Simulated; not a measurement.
YSb2:

```
CELL_PARAMETERS angstrom
1.80125 -3.18501 0.00000
1.80125 3.18501 0.00000
0.00000 0.00000 7.51645
ATOMIC_POSITIONS crystal
Sb 0.00000 0.50000 0.32623
Sb 0.50000 0.00000 0.67376
Y 0.00000 0.00000 0.00000
```

The cell comes from a database or a generator and needn't be the stable form of this composition.

Base run:

* Program: an electronic-structure code
* Functional: PBE
* Potentials or basis: built-in PAW
* Cutoff: 420 eV (not typed: the program's choice for these potentials)
* k mesh: 9 × 9 × 4
* Occupations: fermi-dirac, width 0.05 eV
* Spin: no spin polarisation
* Hubbard terms: Y d U = 3 eV

Its results: band gap on the k mesh none (metal or under the smearing width); pressure 2.4 GPa; largest force 0.135 eV/Å.

Q: The run is repeated on the same cell with these changes: hubbard terms from Y d U = 3 eV to Y d U = 1 eV. What comes out?

A: Band gap on the k mesh none (metal or under the smearing width); pressure 0.6 GPa; largest force 0.008 eV/Å.

Caveats: spin-orbit coupling is left out, which moves the levels of the heavy elements; U without spin polarisation on a metal has little footing; the U is typed as a test and isn't derived for this compound.

Of two timed runs behind this (PBE+U band structure; inputs of 3 atoms), the shorter took 21 s of wall time and the longer 22 s, on 2 threads of Arm Neoverse V1. Launch command: `dft run input.yaml --threads 2 --pin off --max-ram 5632MiB --backend cpu --events-out ev --progress --plain --runs-dir out`. The hosts were shared with other jobs. The program was a development build.
